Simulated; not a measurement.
ZnPS3 (C2/m) from a database structure, relaxed with r2SCAN+rVV10. Space group C2/m (No. 12), monoclinic; conventional cell a = 5.945 Å, b = 10.297 Å, c = 6.756 Å, β = 106.9°, 19.78 Å³ an atom. Around Zn lie 6 S at 2.55 Å; around P lie 3 S at 2.03 Å and 1 P at 2.19 Å; around S lie 1 P at 2.03 Å and 2 Zn at 2.55 Å.

```
CELL_PARAMETERS angstrom
2.97266 -5.14846 -0.00095
2.97266 5.14846 -0.00095
-1.96590 0.00000 6.46375
ATOMIC_POSITIONS crystal
Zn 0.66742 0.33258 0.00000
Zn 0.33258 0.66742 0.00000
P 0.94339 0.94339 0.83024
P 0.05661 0.05661 0.16976
S 0.58705 0.91811 0.75255
S 0.08189 0.41295 0.24745
S 0.75044 0.75044 0.24626
S 0.24956 0.24956 0.75374
S 0.41295 0.08189 0.24745
S 0.91811 0.58705 0.75255
```

4 runs of the program on this cell differ in the functional (and in the settings that go with it). Levels are in eV from each run's valence top; v1 is the last filled band, c1 the first empty one.

Run A, mean stress +0.9 GPa (compression positive):

| point | v5 | v3 | v1 | c1 | c2 | c3 |
| --- | --- | --- | --- | --- | --- | --- |
| Γ | -1.53 | -0.97 | -0.50 | 3.18 | 4.49 | 4.62 |
| Y | -1.25 | -1.15 | -0.18 | 3.53 | 3.98 | 4.18 |
| M | -1.85 | -1.06 | -0.46 | 3.92 | 4.21 | 4.41 |
| A | -1.58 | -1.04 | -0.44 | 3.63 | 4.44 | 4.71 |
| L₂ | -1.70 | -1.14 | -0.30 | 3.60 | 4.02 | 4.19 |
| V₂ | -1.33 | -1.17 | -0.33 | 3.85 | 4.20 | 4.44 |

Run B, mean stress +0.8 GPa (compression positive):

| point | v5 | v3 | v1 | c1 | c2 | c3 |
| --- | --- | --- | --- | --- | --- | --- |
| Γ | -1.47 | -0.98 | -0.50 | 2.53 | 3.78 | 3.85 |
| Y | -1.22 | -1.13 | -0.17 | 2.83 | 3.33 | 3.45 |
| M | -1.77 | -1.03 | -0.44 | 3.20 | 3.47 | 3.64 |
| A | -1.52 | -1.04 | -0.45 | 2.93 | 3.73 | 3.96 |
| L₂ | -1.64 | -1.11 | -0.30 | 2.90 | 3.36 | 3.45 |
| V₂ | -1.30 | -1.14 | -0.32 | 3.14 | 3.46 | 3.67 |

Run C, mean stress +0.7 GPa (compression positive):

| point | v5 | v3 | v1 | c1 | c2 | c3 |
| --- | --- | --- | --- | --- | --- | --- |
| Γ | -1.55 | -0.98 | -0.51 | 3.87 | 5.20 | 5.34 |
| Y | -1.27 | -1.17 | -0.19 | 4.23 | 4.69 | 4.91 |
| M | -1.88 | -1.08 | -0.48 | 4.62 | 4.94 | 5.14 |
| A | -1.61 | -1.05 | -0.45 | 4.33 | 5.15 | 5.43 |
| L₂ | -1.73 | -1.16 | -0.31 | 4.30 | 4.73 | 4.92 |
| V₂ | -1.36 | -1.19 | -0.35 | 4.55 | 4.93 | 5.17 |

Run D, mean stress -2.3 GPa (compression positive):

| point | v5 | v3 | v1 | c1 | c2 | c3 |
| --- | --- | --- | --- | --- | --- | --- |
| Γ | -1.44 | -0.96 | -0.50 | 1.81 | 3.12 | 3.29 |
| Y | -1.24 | -1.11 | -0.17 | 2.20 | 2.80 | 2.95 |
| M | -1.75 | -1.05 | -0.44 | 2.59 | 2.94 | 3.15 |
| A | -1.50 | -1.02 | -0.44 | 2.32 | 3.08 | 3.42 |
| L₂ | -1.63 | -1.12 | -0.30 | 2.28 | 2.82 | 2.96 |
| V₂ | -1.29 | -1.16 | -0.33 | 2.53 | 2.92 | 3.17 |

Question: Match the runs to LDA, r2SCAN, HSE06, PBE0.

Answer: A is HSE06, B is r2SCAN, C is PBE0, D is LDA. In order of the gap: LDA 1.81, r2SCAN 2.53, HSE06 3.18, PBE0 3.87 eV.

No spin polarisation and no zero-point or thermal motion.

The program warns that its thresholds are loose for a hybrid's stress.

The meshes of the hybrids are coarse, so their gaps aren't converged to the digits shown.

Timing: 7 timed runs behind this (inputs of 10 atoms) needed 9.3 s to 2.3 min of wall time each (median 47 s), on 4 threads of Arm Neoverse V1. Of these: LDA single point, 9.3 s; PBE band structure, 12 s; r2SCAN single point, 19 s; HSE06 single point, 2.2 min; r2SCAN+rVV10 relaxation, 2.2 min; PBE0 single point, 2.3 min. Launch command: `dft run input.yaml --threads 4 --pin off --max-ram 7372MiB --backend cpu --events-out ev --progress --plain --runs-dir out`. This isn't a like-for-like benchmark. The hosts were shared, so the times are rough. The program was a development build.
